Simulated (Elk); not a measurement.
**Bands of VN**

```xyz
2
Lattice="0.0000 2.0640 2.0640 2.0640 0.0000 2.0640 2.0640 2.0640 0.0000" Properties=species:S:1:pos:R:3 pbc="T T T"
V     0.0000    0.0000    0.0000
N     2.0640    2.0640    2.0640
```

Atoms are numbered in the order listed.

The geometry is COD entry 9008765, unchecked; take it as a test cell.

Theory: DFT, PBE, all-electron APW+lo, Dirac cores, scalar-relativistic bands in Elk 11.2.3 with local patches.

Settings: a Γ-centred 12×12×12 k mesh, Fermi–Dirac smearing of 0.0272 eV, R·Kmax = 8 on the mean sphere radius, lmax = 10, spin-polarised from start moments V1 up (the moments died away, and the run ended non-magnetic); no run of a second program bears this one out, and levels, gaps and moments can depend on Elk's basis and start.

Points in fractions of the reciprocal vectors of this cell: Γ (0, 0, 0), X (0.5, 0, 0.5), U (0.625, 0.25, 0.625), K (0.375, 0.375, 0.75), L (0.5, 0.5, 0.5), W (0.5, 0.25, 0.75). The path joins them by straight lines in the order Γ–X–U–K–Γ–L–W–X; legs that retrace an earlier one aren't tabulated. Energies are in eV from the Fermi level.

**Question.** Metal or insulator at this level of theory?

**Answer.** No gap opens: metallic or semimetallic.

**Question.** Tabulate bands 6 to 12, counted from the lowest band of the run, along the path.

**Answer.** 
| k (1/Å) | point | band 6 | band 7 | band 8 | band 9 | band 10 | band 11 | band 12 |
| --- | --- | --- | --- | --- | --- | --- | --- | --- |
| 0.00 | Γ | -2.23 | -2.23 | -2.23 | -1.53 | -1.53 | -1.53 | -0.46 |
| 0.22 |  | -3.42 | -2.72 | -2.72 | -1.66 | -0.91 | -0.91 | -0.41 |
| 0.43 |  | -5.03 | -3.27 | -3.27 | -2.03 | -0.29 | -0.05 | -0.05 |
| 0.65 |  | -6.29 | -3.62 | -3.62 | -2.52 | -0.10 | 0.69 | 0.69 |
| 0.87 |  | -6.99 | -3.77 | -3.77 | -3.02 | 0.12 | 1.15 | 1.15 |
| 1.09 |  | -7.09 | -3.77 | -3.77 | -3.44 | 0.32 | 1.29 | 1.29 |
| 1.30 |  | -6.84 | -3.71 | -3.70 | -3.70 | 0.46 | 1.25 | 1.25 |
| 1.52 | X | -6.67 | -3.80 | -3.66 | -3.66 | 0.51 | 1.20 | 1.20 |
| 1.70 |  | -6.65 | -4.64 | -3.91 | -2.88 | 0.88 | 1.16 | 1.22 |
| 1.88 |  | -6.60 | -5.60 | -4.46 | -2.05 | 1.04 | 1.26 | 1.75 |
| 2.06 | U | -6.51 | -6.51 | -5.03 | -1.17 | 0.84 | 1.29 | 2.63 |
| 2.25 |  | -6.79 | -6.38 | -5.30 | -0.74 | 0.70 | 1.27 | 2.56 |
| 2.43 |  | -6.94 | -6.22 | -5.59 | -0.17 | 0.37 | 1.24 | 2.52 |
| 2.62 |  | -6.94 | -6.22 | -5.59 | -0.17 | 0.37 | 1.24 | 2.52 |
| 2.81 |  | -6.79 | -6.38 | -5.30 | -0.74 | 0.70 | 1.27 | 2.56 |
| 2.99 | K | -6.51 | -6.51 | -5.03 | -1.17 | 0.84 | 1.29 | 2.63 |
| 3.19 |  | -7.31 | -6.31 | -5.52 | -0.21 | 0.54 | 1.27 | 2.46 |
| 3.40 |  | -7.68 | -6.01 | -5.77 | 0.17 | 0.52 | 1.15 | 2.23 |
| 3.60 |  | -7.48 | -5.75 | -5.56 | -0.24 | 0.72 | 0.89 | 1.97 |
| 3.80 |  | -6.76 | -5.43 | -4.98 | -0.64 | 0.42 | 0.51 | 1.60 |
| 4.00 |  | -5.68 | -4.83 | -4.28 | -1.00 | -0.11 | 0.03 | 1.09 |
| 4.20 |  | -4.39 | -3.97 | -3.51 | -1.28 | -0.66 | -0.51 | 0.52 |
| 4.40 |  | -3.08 | -2.94 | -2.74 | -1.46 | -1.14 | -1.10 | -0.10 |
| 4.61 | Γ | -2.23 | -2.23 | -2.23 | -1.53 | -1.53 | -1.53 | -0.46 |
| 4.83 |  | -3.14 | -2.95 | -2.95 | -1.33 | -1.33 | -1.01 | 0.28 |
| 5.05 |  | -4.58 | -3.98 | -3.98 | -0.98 | -0.98 | -0.49 | 1.55 |
| 5.27 |  | -6.10 | -4.86 | -4.86 | -0.50 | -0.50 | 0.00 | 2.83 |
| 5.49 |  | -7.48 | -5.53 | -5.53 | 0.02 | 0.02 | 0.57 | 3.93 |
| 5.71 |  | -8.49 | -5.93 | -5.93 | 0.43 | 0.43 | 1.16 | 4.69 |
| 5.92 | L | -8.88 | -6.07 | -6.07 | 0.59 | 0.59 | 1.45 | 4.97 |
| 6.10 |  | -8.76 | -6.08 | -6.02 | 0.49 | 0.58 | 1.40 | 4.63 |
| 6.28 |  | -8.42 | -6.10 | -5.89 | 0.29 | 0.54 | 1.30 | 4.03 |
| 6.46 |  | -7.90 | -6.13 | -5.73 | 0.12 | 0.40 | 1.24 | 3.38 |
| 6.64 |  | -7.28 | -6.17 | -5.63 | 0.06 | 0.23 | 1.24 | 2.78 |
| 6.82 |  | -6.65 | -6.20 | -5.72 | 0.09 | 0.14 | 1.23 | 2.32 |
| 7.00 | W | -6.22 | -6.22 | -5.96 | 0.13 | 0.13 | 1.21 | 2.14 |
| 7.19 |  | -6.46 | -5.84 | -5.69 | -0.71 | 0.72 | 1.21 | 2.00 |
| 7.38 |  | -6.59 | -5.30 | -4.97 | -1.71 | 1.04 | 1.20 | 1.54 |
| 7.57 |  | -6.65 | -4.60 | -4.11 | -2.75 | 0.88 | 1.17 | 1.20 |
| 7.76 | X | -6.67 | -3.80 | -3.66 | -3.66 | 0.51 | 1.20 | 1.20 |

Time and hardware: the Elk run behind this (2 atoms in its input) took 7.7 min of wall time on one thread (processor not recorded).
